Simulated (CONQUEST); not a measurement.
Au:

```
CELL_PARAMETERS angstrom
2.87792 0.00000 0.00000
0.00000 2.87792 0.00000
0.00000 0.00000 4.07000
ATOMIC_POSITIONS crystal
Au 0.00000 0.00000 0.00000
Au 0.50000 0.50000 0.50000
```

| Property | Result |
| --- | --- |
| Program | CONQUEST 1.3 |
| Task | single point |
| Functional | PBE |
| Potentials or basis | PseudoDojo NC PBE, DZ, grid cutoff 120 Ha |
| k mesh | 9 × 9 × 7 |
| Occupations | fermi-dirac, width 0.05 eV |
| Spin | no spin polarisation |

On this cell: pressure 9.0 GPa; largest force zero by symmetry; band gap on the k mesh none (metal or under the smearing width).

The same run follows on a disturbed copy (atoms of the box moved at random, drawn with an rms of 0.05 Å):

```
Au
1.0
     2.87792    0.00000    0.00000
     0.00000    2.87792    0.00000
     0.00000    0.00000    4.07000
Au
2
Direct
  0.01418 0.00128 0.99729
  0.49535 0.48414 0.50104
```

What does the disturbed cell give?

The energy (extrapolated to zero smearing) moves by +6.3 meV/atom; pressure 9.3 GPa; largest force 0.359 eV/Å; band gap on the k mesh none (metal or under the smearing width).

Forces in eV/Å, atoms in the order of the input:
```
Au  -0.220 -0.199  0.202
Au   0.218  0.199 -0.200
```

Caveats: the atomic basis is small; the basis of atomic orbitals isn't converged, which shifts pressures, moduli and gaps; the box holds several primitive cells, so bands are folded and the points are those of the box's own zone (some runs); the run breaks the cell's symmetry a little (some runs).

Time and hardware: of two timed runs behind this (PBE single point), the shorter took 24 s of wall time and the longer 27 s, on one thread of AMD EPYC 9R45 (Zen 5). Launch command: `Conquest`. The hosts were shared, so the times are rough.
